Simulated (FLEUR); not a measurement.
Crystal: SiRu.

```
Ru Si
1.0
     2.91612    0.00000    0.00000
     0.00000    2.91612    0.00000
     0.00000    0.00000    2.91612
Ru Si
1 1
Direct
  0.00000 0.00000 0.00000
  0.50000 0.50000 0.50000
```

The cell comes from a database or a generator and needn't be the stable form of this composition.

| Property | Result |
| --- | --- |
| Program | FLEUR MaX-R8.1 (later development tree) |
| Task | single point |
| Functional | PBE |
| Potentials or basis | all-electron |
| Basis | FLAPW |
| Kmax | 4.51 1/bohr |
| k mesh | 9 × 9 × 9 |
| Occupations | fermi-dirac, width 0.05 eV |
| Spin | no spin polarisation |
| Gmax | 14 1/bohr |
| Muffin-tin radii | Ru 2.45, Si 1.84 bohr |
| lmax | Ru 10, Si 8 |
| Local orbitals a species | Ru 5, Si 4 |
| Max iterations | 60 |
| Mixing factor | 0.05 |
| Mixer | Anderson |
| Mixer history | 15 |
| Density convergence | 1e-05 me/bohr^3 |

On this cell: largest force zero by symmetry; band gap on the k mesh none (metal or under the smearing width).

The same run follows on a disturbed copy (atoms moved at random, drawn with an rms of 0.05 Å):

```
Ru Si
1.0
     2.91612    0.00000    0.00000
     0.00000    2.91612    0.00000
     0.00000    0.00000    2.91612
Ru Si
1 1
Direct
  0.99324 0.98727 0.99249
  0.49619 0.51272 0.50974
```

**Question.** What changes?

**Answer.** The energy (extrapolated to zero smearing) moves by +10.4 meV/atom; largest force 0.461 eV/Å; band gap on the k mesh none (metal or under the smearing width).

Forces in eV/Å, atoms in the order of the input:
```
Ru   0.044  0.379  0.259
Si  -0.044 -0.379 -0.259
```

Of two timed runs behind this (PBE single point; inputs of 2 atoms), the shorter took 54 s of wall time and the longer 15 min, on one thread of Intel Xeon Platinum 8375C (Ice Lake). Launch command: `inpgen -f crystal.txt -profile fastHighL; fleur_MPI`. The hosts were shared with other jobs.
